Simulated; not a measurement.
**Axial (c/a) deformation path in BaMg2As2**

Method: DFT PBE, scalar-relativistic, plane waves, PAW. The runs took a 420 eV cutoff, a Γ-centred 9×9×4 mesh and Gaussian smearing (0.05 eV). Spin–orbit coupling is left out, which matters for the heavy elements here. No spin polarisation. Energies are free energies at this smearing, counted from the undisturbed cell; pressure is positive in compression.

Zero of the scan (as given, not relaxed at this level; it stands at 0.5 GPa, and it needn't be the usual structure):

```xyz
5
Lattice="4.4930 0.0000 0.0000 -2.2465 3.8910 0.0000 0.0000 0.0000 7.7701" Properties=species:S:1:pos:R:3 pbc="T T T"
Ba    0.0000    0.0000    0.0000
Mg    2.2465    1.2970    2.9314
Mg    0.0000    2.5940    4.8387
As    2.2465    1.2970    5.6315
As    0.0000    2.5940    2.1386
```

At fixed volume and fractional coordinates, lengths along (0.000, 0.000, 1.000) are scaled against those across it; ρ is that ratio over its starting value.

```
    ρ  ΔE (meV/atom) pressure (GPa) gap on the mesh (eV)
0.800          225.8             3.2                  0.82
0.850          117.2             2.0                  0.88
0.920              ?               ?                  1.01
0.960            7.2               ?                     ?
1.000            0.0             0.5                  1.12
1.050           10.1             0.4                  1.07
1.100           38.2             0.5                  0.83
1.200          139.0             1.1                  0.07
1.300          283.7             1.9                  0.00
```

Where the gap reads zero the k-mesh, chosen for the insulator, is on the coarse side.

(1) Give the withheld values.

## Answers

(1) ΔE (meV/atom) at ρ = 0.920: 30.2; pressure (GPa) at ρ = 0.920: 1.0; pressure (GPa) at ρ = 0.960: 0.6; gap on the mesh (eV) at ρ = 0.960: 1.09.

Timing: 9 of the runs behind this (PBE single point; inputs of 5 atoms) took 6.6 to 7.5 s of wall time each (median 7 s), on one thread (processor not recorded). The program was a development build.
